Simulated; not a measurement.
# Two inputs for K2SrNiN6O12

Cell: an entry of the Crystallography Open Database (COD), taken as it stands.

```cif
data_K2SrNiN6O12
_symmetry_space_group_name_H-M 'Fm-3'
_symmetry_Int_Tables_number 202
_cell_length_a 10.5063
_cell_length_b 10.5063
_cell_length_c 10.5063
_cell_angle_alpha 90.000
_cell_angle_beta 90.000
_cell_angle_gamma 90.000
loop_
_atom_site_label
_atom_site_type_symbol
_atom_site_symmetry_multiplicity
_atom_site_Wyckoff_symbol
_atom_site_fract_x
_atom_site_fract_y
_atom_site_fract_z
K K 8 c 0.2500 0.7500 0.2500
Sr Sr 4 b 0.5000 0.5000 0.5000
Ni Ni 4 a 0.0000 0.0000 0.0000
N N 24 e 0.5000 0.8022 0.5000
O O 48 h 0.5000 0.7396 0.6010
```

One atom of each set is listed; the run and its k-mesh use a cell of 22 atoms with edges of 7.43, 7.43, 7.43 Å.

Reference run. Method: Kohn–Sham DFT, PBE, plane waves and PAW, scalar-relativistic, collinear spin, 420 eV cutoff, Γ-centred 4×4×4 k-points, Fermi–Dirac smearing 0.02 eV. Start moments as typed (μB): 2 on each Ni, none on the rest.

Problem. The input is changed as follows: `scf.mixing.preconditioner`: not typed → resta; `kpoints.mp_grid.shift`: not typed → [0.5, 0.5, 0.5]; `hamiltonian.dispersion`: not typed → d3bj. What happens to V_zz (10²¹ V/m²) and η?

Solution. 

```json
{"site": "N", "V_zz reference": "-8.96", "η reference": "0.21", "V_zz changed": "-8.96", "η changed": "0.21"}
{"site": "O", "V_zz reference": "-19.17", "η reference": "0.61", "V_zz changed": "-19.17", "η changed": "0.61"}
```

All printed values agree. Sites with |V_zz| of 0.02 or less aren't listed. The dispersion term itself leaves the density as it is. SCF iterations: 13 and 14. New warnings: symmetry narrowed by mesh.

On the reference run: The largest force is 0.6 eV/Å, so the atoms aren't at the calculated equilibrium and relaxing them would move these values. All moments are parallel here, as the start or the cell imposes; many such compounds order antiparallel, where fields and spin densities carried over to other atoms largely cancel. The magnetic order is the one that the run reached from its start moments, not necessarily the measured one.

Of two timed runs behind this (inputs of 22 atoms), the shorter took 32 s of wall time and the longer 48 s, on one thread of Intel Xeon 6975P-C (Granite Rapids). Launch command: `dft run input.yaml --threads 1 --pin off --max-ram 3072MiB --backend cpu --events-out ev --progress --plain --runs-dir out`. The hosts were shared, so the times are rough. The program was a development build.
